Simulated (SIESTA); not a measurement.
The system is Mn3Si.

```xyz
4
Lattice="0.0000 2.8610 2.8610 2.8610 0.0000 2.8610 2.8610 2.8610 0.0000" Properties=species:S:1:pos:R:3 pbc="T T T"
Mn    4.2915    4.2915    4.2915
Mn    1.4305    1.4305    1.4305
Mn    2.8610    2.8610    2.8610
Si    0.0000    0.0000    0.0000
```

Base run:

| Property | Result |
| --- | --- |
| Program | SIESTA 5.4.2 |
| Functional | PBE |
| Potentials or basis | PseudoDojo 0.4 standard (PBE files) |
| Basis | DZP (energy shift 0.003 Ry; two zetas on semicore shells) |
| Grid cutoff | 800 Ry |
| Energy shift | 0.003 Ry |
| k mesh | 6 × 6 × 6 |
| Occupations | fermi-dirac, width 0.05 eV |
| Spin | collinear spin, ferromagnetic start |
| Starting moments | [4.0, 4.0, 4.0, 0.0] μB |
| Fixed moment | 12 μB |

Its results: pressure 51.1 GPa; site moments Mn +3.86, +4.20; Si +0.08 μB.

Q: After a change of settings the same cell gave: pressure 20.8 GPa; site moments Mn +3.08, +3.12; Si -0.28 μB. Which change was it?
A. fixed moment from 12 μB to 15 μB
B. fixed moment from 12 μB to 9 μB
C. fixed moment from 12 μB to 6 μB
D. fixed moment from 12 μB to 3 μB

A: B.

Caveats: short orbitals over semicore shells can move pressures by several GPa; the basis of atomic orbitals isn't converged, which shifts pressures, moduli and gaps; the total moment is fixed, so each spin has its own Fermi level; the pressure on the cell as given is tens of GPa (some runs); the moment is held away from its start (some runs).

Timing: 5 timed runs behind this (PBE single point; inputs of 4 atoms) took 2.4 to 3.2 min of wall time each (median 2.7 min), on one thread of Intel Xeon 6975P-C (Granite Rapids). Launch command of the longest: `siesta < Mn3Si.fdf > Mn3Si.out 2>&1`. The hosts were shared with other jobs, which can slow a run.
